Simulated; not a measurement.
How far is PAW off for ThTe?

```yaml
crystal:
  lattice:
    - [3.82700, 0.00000, 0.00000]
    - [0.00000, 3.82700, 0.00000]
    - [0.00000, 0.00000, 3.82700]
  atoms:
    - { symbol: Th, position: [0.00000, 0.00000, 0.00000] }
    - { symbol: Te, position: [0.50000, 0.50000, 0.50000] }
```

Atoms are numbered in the order listed.

The cell is COD entry 9008792, as deposited and not checked against the literature; nothing was relaxed.

No spin–orbit coupling, which matters for the heavy atoms here.

All numbers are computed: DFT, r2SCAN, PAW with the program's default frozen-core files, scalar-relativistic; DFT, r2SCAN, all-electron LAPW, scalar-relativistic.

For PAW: a Γ-centred 9×9×9 k mesh, Fermi–Dirac smearing of 0.05 eV, cutoff 500 eV, no spin polarisation; the PAW files were made with PBE, and the program remakes their frozen cores for this functional. LAPW targets a basis error of 0.5 meV/atom. The runs share mesh, smearing and spin set-up. Plane-wave (PAW) pressures include the program's estimate of the Pulay term.

Stress and pressure are positive in compression.

Levels count from the Fermi level.

```
                      quantity     PAW    LAPW
                pressure (GPa)    2.66    2.70
highest filled level at R (eV)  -6.187  -6.188
  lowest empty level at R (eV)   1.620   1.629
highest filled level at X (eV)  -1.286  -1.288
  lowest empty level at X (eV)   0.471   0.476
highest filled level at Γ (eV)  -2.204  -2.205
  lowest empty level at Γ (eV)   1.629   1.639
```

Time and hardware: of two timed runs behind this (inputs of 2 atoms), the shorter took 11 s of wall time and the longer 31 s, on one thread (processor not recorded). The program was a development build.
